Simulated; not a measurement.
# Bi$_{2}$Te$_{3}$: stiffness from a series of strains

```yaml
crystal:
  lattice:
    - [2.20850, 1.27508, 9.94667]
    - [-2.20850, 1.27508, 9.94667]
    - [0.00000, -2.55016, 9.94667]
  atoms:
    - { symbol: Bi, position: [0.81200, 0.81200, 0.81200] }
    - { symbol: Bi, position: [0.40200, 0.40200, 0.40200] }
    - { symbol: Te, position: [0.61100, 0.61100, 0.61100] }
    - { symbol: Te, position: [0.20000, 0.20000, 0.20000] }
    - { symbol: Te, position: [0.00000, 0.00000, 0.00000] }
```

Atoms are numbered in the order listed.

The geometry is COD entry 9012858, unchecked; take it as a test cell.

Spin–orbit coupling is left out, though it moves levels of the heavy atoms by tenths of an eV or more.

The calculation used DFT, LDA, all-electron LAPW, scalar-relativistic.

Sampling and basis: a Γ-centred 8×8×8 k mesh, Fermi–Dirac smearing of 0.08 eV, basis error target 1 meV/atom, no spin polarisation.

The strain is applied along the Cartesian axes of the cell as listed (the other components stay zero). Fractional coordinates are held (clamped ions).

σ is the change of stress from the unstrained cell, whose pressure is -1.87 GPa (positive in compression); in σ tension is positive, so slopes are stress–strain coefficients at that pressure. In a metal the k mesh adds noise.

Only quantities that a quadratic follows smoothly over the whole series are listed; rougher ones are left out.

```csv
εxx = εyy,σzz (GPa),σxx (GPa)
-0.0300,-2.78,-3.46
-0.0200,-1.73,-2.20
0.0000,0.00,0.00
0.0100,0.72,0.95
0.0200,1.36,1.82
0.0300,1.92,2.60
```

(1) Fit the series and read off the stiffness at zero strain.

(2) One run, at εxx = εyy = -0.0100, is withheld. Predict its row.

Answers

(1) Least-squares fits y = p0 + p1 x + p2 x² to the rows give σzz (GPa): p1 = 78, p2 = -470; σxx (GPa): p1 = 101, p2 = -470. So C13 + C23 = 78 GPa and C11 + C12 = 101 GPa, for these axes.

(2) The fits give -0.83, -1.06; the run gave -0.81, -1.05.

Timing: 7 timed runs behind this (inputs of 5 atoms) needed 1.8 to 4.5 min of wall time each (median 3.4 min), on 2 threads of Arm Neoverse V1 or Intel Xeon Platinum 8488C (Sapphire Rapids). Launch command: `dft run input.yaml --threads 2 --pin off --max-ram 8192MiB --backend cpu --events-out ev --progress --plain --runs-dir out`. The hosts were shared, so the times are rough. The program was a development build.
